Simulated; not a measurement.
## CdO under changes of volume

One of the cells (16.468 Å³/atom); the others are scaled copies at fixed shape and fractional positions:

```xyz
4
Lattice="3.6439 0.0000 0.0000 -1.8219 3.1557 0.0000 0.0000 0.0000 5.7285" Properties=species:S:1:pos:R:3 pbc="T T T"
Cd    0.0000    2.1038    5.7208
Cd    1.8219    1.0519    2.8566
O     0.0000    2.1038    2.2126
O     1.8219    1.0519    5.0768
```

Measurements of this composition are mostly on another form, of space group No. 225.

| Quantity | Value |
| --- | --- |
| Program | unnamed code |
| Functional | LDA |
| Potentials or basis | all-electron LAPW, scalar-relativistic |
| Cutoff | 326 eV (chosen from the basis error) |
| Basis error allowed | 0.002 eV/atom |
| k mesh | 8 × 8 × 5 |
| Occupations | fermi-dirac, width 0.05 eV |
| Spin | no spin polarisation |

```csv
volume (Å³/atom),energy over the lowest point (meV/atom),pressure (GPa),largest force (eV/Å)
15.480,0.00,0.2,0.011
15.809,2.11,-2.2,0.002
16.139,8.86,-4.3,0.007
16.468,19.71,-6.2,0.015
16.797,34.22,-7.9,0.022
17.127,51.95,-9.3,0.029
17.456,?,?,?
```

**Question.** What does the run at 17.456 Å³/atom give?

**Answer.** Energy over the lowest point 72.54 meV/atom; pressure -10.6 GPa; largest force 0.035 eV/Å.

Worked out: A Birch-Murnaghan fit of order 3 (a polynomial in V^(-2/3)) to the other rows has its minimum at 15.51 Å³/atom with B0 = V·E''(V) = 119 GPa and B' = 4.8 at fixed shape and positions, which overstates the stiffness. It gives 72.49 meV/atom at 17.456 Å³/atom, against the run's 72.54, and -dE/dV = -10.6 GPa, against -10.6.

Energies are extrapolated to zero smearing.

Cost: 7 timed runs behind this (LDA single point; inputs of 4 atoms) needed 32 to 33 s of wall time each (median 33 s), on 2 threads of Arm Neoverse V1. Launch command: `dft run input.yaml --threads 2 --pin off --max-ram 6144MiB --backend cpu --events-out ev --progress --plain --runs-dir out`. The hosts were shared, and the program was a development build.
